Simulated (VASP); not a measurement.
# ScBi (Fm-3m) in VASP: notebook

Aim: see how the results for ScBi move with the level of theory and the settings. Levels: revPBE+U, RPBE, TPSS+D4, PBE+TS-HI+U. Tasks: density of states, electric field gradients, equation of state.

Everything below comes from runs of VASP 6.6.1. Logs are shortened: lines on timing, memory, paths and dates and some standing lists are left out, and cuts for length are marked.

## (1) The structure

Symmetry: Fm-3m, No. 225, cubic system. The conventional cell has a = 6.024 Å, b = 6.024 Å, c = 6.024 Å, α = 90.00°, β = 90.00°, γ = 90.00°. Around Bi (site symmetry m-3m) lie 6 Sc at 3.01 Å. Around Sc (site symmetry m-3m) lie 6 Bi at 3.01 Å.

The cell comes from a database or a generator and needn't be the stable form of this composition.

## (2) Density of states, revPBE+U

Input file run.py:

```python
from ase.calculators.vasp import Vasp
from ase.dft.dos import DOS
from ase.io import read

atoms = read('ScBi.cif', primitive_cell=True, subtrans_included=False)
calc = Vasp(
    directory='calc',
    xc='revpbe',
    pp='PBE',
    setups='materialsproject',
    prec='Accurate',
    encut=520,
    ediff=1e-06,
    ismear=1,
    sigma=0.2,
    lreal=False,
    lasph=True,
    nelm=100,
    algo='Normal',
    isif=2,
    lwave=False,
    lcharg=False,
    lmaxmix=4,
    ldautype=2,
    ldauprint=1,
    lorbit=11,
    ldau_luj={'Sc': {'L': 2, 'U': 4, 'J': 0}},
    kpts=[8, 8, 8],
    gamma=True,
    nbands=20,
)
atoms.calc = calc

print('energy (eV):', atoms.get_potential_energy())
print('free energy (eV):', atoms.get_potential_energy(force_consistent=True))
print('forces (eV/A):')
print(atoms.get_forces())
print('stress (eV/A^3, Voigt):', atoms.get_stress())
print('Fermi level (eV):', calc.get_fermi_level())
dos = DOS(calc, width=0.2, window=(-10, 10), npts=201)
print('E - E_F (eV), DOS (1/eV)')
for e, g in zip(dos.get_energies(), dos.get_dos()):
    print(f'{e:8.3f} {g:10.4f}')
```

Input file ScBi.cif:

```cif
data_ScBi
_cell_length_a 6.02419464
_cell_length_b 6.02419464
_cell_length_c 6.02419464
_cell_angle_alpha 90.00000000
_cell_angle_beta 90.00000000
_cell_angle_gamma 90.00000000
_space_group_name_H-M_alt 'Fm-3m'
_space_group_name_Hall '-F 4 2 3'
_space_group_IT_number 225
loop_
_space_group_symop_operation_xyz
'x,y,z'
'-x,-y,-z'
'-y,x,z'
'y,-x,-z'
'-x,-y,z'
'x,y,-z'
'y,-x,z'
'-y,x,-z'
'x,-y,-z'
'-x,y,z'
'-y,-x,-z'
'y,x,z'
'-x,y,-z'
'x,-y,z'
'y,x,-z'
'-y,-x,z'
'z,x,y'
'-z,-x,-y'
'z,-y,x'
'-z,y,-x'
'z,-x,-y'
'-z,x,y'
'z,y,-x'
'-z,-y,x'
'-z,x,-y'
'z,-x,y'
'-z,-y,-x'
'z,y,x'
'-z,-x,y'
'z,x,-y'
'-z,y,x'
'z,-y,-x'
'y,z,x'
'-y,-z,-x'
'x,z,-y'
'-x,-z,y'
'-y,z,-x'
'y,-z,x'
'-x,z,y'
'x,-z,-y'
'-y,-z,x'
'y,z,-x'
'-x,-z,-y'
'x,z,y'
'y,-z,-x'
'-y,z,x'
'x,-z,y'
'-x,z,-y'
'x,y+1/2,z+1/2'
'-x,-y+1/2,-z+1/2'
'-y,x+1/2,z+1/2'
[... 62 lines left out ...]
'-z+1/2,-x,-y+1/2'
'z+1/2,-y,x+1/2'
'-z+1/2,y,-x+1/2'
'z+1/2,-x,-y+1/2'
'-z+1/2,x,y+1/2'
'z+1/2,y,-x+1/2'
'-z+1/2,-y,x+1/2'
'-z+1/2,x,-y+1/2'
'z+1/2,-x,y+1/2'
'-z+1/2,-y,-x+1/2'
'z+1/2,y,x+1/2'
'-z+1/2,-x,y+1/2'
'z+1/2,x,-y+1/2'
'-z+1/2,y,x+1/2'
'z+1/2,-y,-x+1/2'
'y+1/2,z,x+1/2'
'-y+1/2,-z,-x+1/2'
'x+1/2,z,-y+1/2'
'-x+1/2,-z,y+1/2'
'-y+1/2,z,-x+1/2'
'y+1/2,-z,x+1/2'
'-x+1/2,z,y+1/2'
'x+1/2,-z,-y+1/2'
'-y+1/2,-z,x+1/2'
'y+1/2,z,-x+1/2'
'-x+1/2,-z,-y+1/2'
'x+1/2,z,y+1/2'
'y+1/2,-z,-x+1/2'
'-y+1/2,z,x+1/2'
'x+1/2,-z,y+1/2'
'-x+1/2,z,-y+1/2'
'x+1/2,y+1/2,z'
'-x+1/2,-y+1/2,-z'
'-y+1/2,x+1/2,z'
'y+1/2,-x+1/2,-z'
'-x+1/2,-y+1/2,z'
'x+1/2,y+1/2,-z'
'y+1/2,-x+1/2,z'
'-y+1/2,x+1/2,-z'
'x+1/2,-y+1/2,-z'
'-x+1/2,y+1/2,z'
'-y+1/2,-x+1/2,-z'
'y+1/2,x+1/2,z'
'-x+1/2,y+1/2,-z'
'x+1/2,-y+1/2,z'
'y+1/2,x+1/2,-z'
'-y+1/2,-x+1/2,z'
'z+1/2,x+1/2,y'
'-z+1/2,-x+1/2,-y'
'z+1/2,-y+1/2,x'
'-z+1/2,y+1/2,-x'
'z+1/2,-x+1/2,-y'
'-z+1/2,x+1/2,y'
'z+1/2,y+1/2,-x'
'-z+1/2,-y+1/2,x'
'-z+1/2,x+1/2,-y'
'z+1/2,-x+1/2,y'
'-z+1/2,-y+1/2,-x'
'z+1/2,y+1/2,x'
'-z+1/2,-x+1/2,y'
'z+1/2,x+1/2,-y'
'-z+1/2,y+1/2,x'
'z+1/2,-y+1/2,-x'
'y+1/2,z+1/2,x'
'-y+1/2,-z+1/2,-x'
'x+1/2,z+1/2,-y'
'-x+1/2,-z+1/2,y'
'-y+1/2,z+1/2,-x'
'y+1/2,-z+1/2,x'
'-x+1/2,z+1/2,y'
'x+1/2,-z+1/2,-y'
'-y+1/2,-z+1/2,x'
'y+1/2,z+1/2,-x'
'-x+1/2,-z+1/2,-y'
'x+1/2,z+1/2,y'
'y+1/2,-z+1/2,-x'
'-y+1/2,z+1/2,x'
'x+1/2,-z+1/2,y'
'-x+1/2,z+1/2,-y'
loop_
_atom_site_label
_atom_site_type_symbol
_atom_site_symmetry_multiplicity
_atom_site_Wyckoff_symbol
_atom_site_fract_x
_atom_site_fract_y
_atom_site_fract_z
_atom_site_occupancy
Bi1 Bi 4 a 0.0000000000 0.0000000000 0.0000000000 1
Sc1 Sc 4 b 0.5000000000 0.0000000000 0.0000000000 1
```

Potentials or basis: VASP PAW PBE potentials, release 64 (Bi_d, Sc_sv).

On the command line:

```console
$ python run.py
```

Standard output:

```text
energy (eV): -9.25328837
free energy (eV): -9.25327246
forces (eV/A):
[[0. 0. 0.]
 [0. 0. 0.]]
stress (eV/A^3, Voigt): [-0.03046926 -0.03046926 -0.03046926 -0.          0.         -0.        ]
Fermi level (eV): 6.64056386
E - E_F (eV), DOS (1/eV)
 -10.000     0.0025
  -9.900     0.0002
  -9.800     0.0000
  -9.700     0.0000
  -9.600     0.0000
  -9.500     0.0000
[... 193 lines left out ...]
   9.900     0.0000
  10.000     0.0000
```

Wall time 28 s (1 thread of Intel Xeon Platinum 8259CL at 2.50GHz (Skylake/Cascade Lake), shared host); peak memory 0.19 GiB.

What came out:

| Item | Value |
| --- | --- |
| Free energy | -9.2533 eV |
| Pressure | 4.9 GPa |
| Band gap on the k mesh | none (metal or under the smearing width) |
| Valence electrons inside the program's atomic spheres | Bi 13.12; Sc 9.12 |

Levels at points of the mesh, in eV from the Fermi level:
| k point | band 9 | band 10 | band 11 | band 12 | band 13 | band 14 | band 15 | band 16 | band 17 | band 18 |
| --- | --- | --- | --- | --- | --- | --- | --- | --- | --- | --- |
| (0.00, 0.00, 0.00) | -22.26 | -11.93 | 0.90 | 0.90 | 0.90 | 1.01 | 1.01 | 1.01 | 1.11 | 1.11 |
| (0.50, 0.00, 0.00) | -22.24 | -10.65 | -4.93 | -1.71 | -1.71 | 1.97 | 1.97 | 2.13 | 2.88 | 5.03 |
| (0.50, 0.50, 0.00) | -22.23 | -10.56 | -4.01 | -1.32 | -1.32 | -0.26 | 1.55 | 1.85 | 2.43 | 2.43 |

States per cell in windows of 1 eV (zero at the Fermi level; states under -8 eV left out):
```tsv
from (eV)	total	Sc2_d	Bi1_p	Sc2_p	Sc2_s	Bi1_d	Bi1_s
-8.0	0.00	0.00	0.00	0.00	0.00	0.00	0.00
-7.0	0.00	0.00	0.00	0.00	0.00	0.00	0.00
-6.0	0.00	0.00	0.00	0.00	0.00	0.00	0.00
-5.0	0.63	0.02	0.16	0.01	0.06	0.00	0.01
-4.0	1.17	0.05	0.32	0.04	0.07	0.00	0.02
-3.0	1.33	0.12	0.39	0.06	0.03	0.01	0.01
-2.0	2.24	0.45	0.72	0.06	0.02	0.01	0.00
-1.0	0.60	0.13	0.19	0.02	0.00	0.01	0.00
0.0	0.64	0.29	0.05	0.01	0.01	0.02	0.00
1.0	2.92	1.89	0.04	0.01	0.07	0.07	0.03
2.0	5.07	3.54	0.17	0.06	0.12	0.06	0.06
3.0	1.27	0.59	0.11	0.07	0.03	0.03	0.05
4.0	1.34	0.31	0.12	0.12	0.09	0.06	0.06
5.0	0.88	0.11	0.07	0.12	0.05	0.05	0.04
6.0	0.97	0.19	0.12	0.09	0.05	0.05	0.01
7.0	0.96	0.25	0.12	0.03	0.05	0.06	0.00
```

Eigenvalues of the final occupation matrices:
| site | spin | trace | eigenvalues |
| --- | --- | --- | --- |
| site 2 d | 1 | 0.41 | 0.04 0.04 0.04 0.15 0.15 |
| site 2 d | 2 | 0.41 | 0.04 0.04 0.04 0.15 0.15 |

Caveat: the PAW data sets were made with another functional, which shifts forces and pressure a little; spin-orbit coupling is left out, which moves the levels of the heavy elements; U without spin polarisation on a metal has little footing; the U is typed as a test and isn't derived for this compound.

[end of part 1 of 2]
